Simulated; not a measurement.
## Ba2NF (R-3m) under pressure

```
Ba N F
1.0
     1.97269    1.13894    6.60834
    -1.97269    1.13894    6.60834
     0.00000   -2.27787    6.60834
Ba N F
2 1 1
Direct
  0.75786 0.75786 0.75786
  0.24214 0.24214 0.24214
  0.50000 0.50000 0.50000
  0.00000 0.00000 0.00000
```

This is the zero-pressure cell under PBEsol. Cell and atoms are relaxed by PAW (default files of the program, cutoff 420 eV, stress met within about 0.05 GPa) at each pressure, in this structure whether or not another phase would take over; P is the pressure reached, less that of this cell. Levels come from PBEsol, all-electron LAPW, scalar-relativistic; k mesh 6×6×6, fixed occupations, basis error target 0.5 meV/atom. Conduction levels are in eV over the valence top (at F), at fixed fractional wave vectors.

```
P (GPa)    V/V₀     c/a  F (oblique)      Γ  L (oblique)  T ∥ z
  -1.97  1.0424  5.0556        0.998  1.672        1.861  2.768
   0.00  1.0000  5.0249        0.891  1.835        1.870  2.792
   2.01  0.9658  4.9987        0.795  1.988        1.876  2.800
   4.00  0.9375  4.9724        0.707  2.129        1.883  2.797
   7.00       ?       ?            ?      ?            ?      ?
  10.00  0.8733  4.9038        0.475  2.513        1.902  2.757
  15.00  0.8339  4.8306        0.300  2.792        1.934  2.702
```

Question: Fit the third-order Birch-Murnaghan equation to the rows shown.

Answer: With f = [(V₀/V)^(2/3) − 1]/2, the normalised pressure F = P/[3f(1 + 2f)^(5/2)] is 51.6 GPa at f = -0.0136, 53.7 GPa at f = 0.0117, 54.4 GPa at f = 0.0220, 56.3 GPa at f = 0.0473, 57.4 GPa at f = 0.0644. The line F = B₀[1 + (3/2)(B′ − 4)f] gives B₀ = 52.7 GPa and B′ = 4.9.

Question: What are the volume deformation potentials and pressure coefficients of these levels at zero pressure?

Answer: 

| level | dE/dlnV (eV) | dE/dP = −(dE/dlnV)/B₀ (meV/GPa) | mean slope up to 2.0 GPa (meV/GPa) |
| --- | --- | --- | --- |
| F (oblique) | 2.67 | -50.7 | -48.0 |
| Γ | -4.17 | 79.1 | 76.2 |
| L (oblique) | -0.19 | 3.6 | 3.3 |
| T ∥ z | -0.38 | 7.3 | 3.7 |

dE/dlnV is the slope of a cubic fit in ln V at V₀. The last column is read from two rows and shows how the slope bends with pressure.

Question: Fill the row at 7.00 GPa.

Answer: The fits give V/V₀ = 0.9022 and F (oblique) = 0.586 eV. Computed: V/V₀ = 0.9024, c/a = 4.9408, F (oblique) = 0.587, Γ = 2.329, L (oblique) = 1.891, T ∥ z = 2.782.

Known limits: the structure is a database entry and needn't be the stable phase; no other phase was computed; many crystals of this kind change structure within this range, and rows or crossings beyond such a change describe a metastable lattice; no spin-orbit coupling on heavy atoms; the frozen-core PAW files of the relaxations were fitted under PBE, their cores solved anew for this functional; semilocal gaps are low, and the spacing of valleys can be off by tenths of an eV; levels are read at fixed fractional k, so an edge that moves off these points is missed.

Run times: 14 timed runs behind this (inputs of 4 atoms) took 15 to 56 s of wall time each (median 18 s), on one thread of Intel Xeon 6975P-C (Granite Rapids). Launch command: `dft run input.yaml --threads 1 --pin off --max-ram 3072MiB --backend cpu --events-out ev --progress --plain --runs-dir out`. The hosts were shared, and the program was a development build.
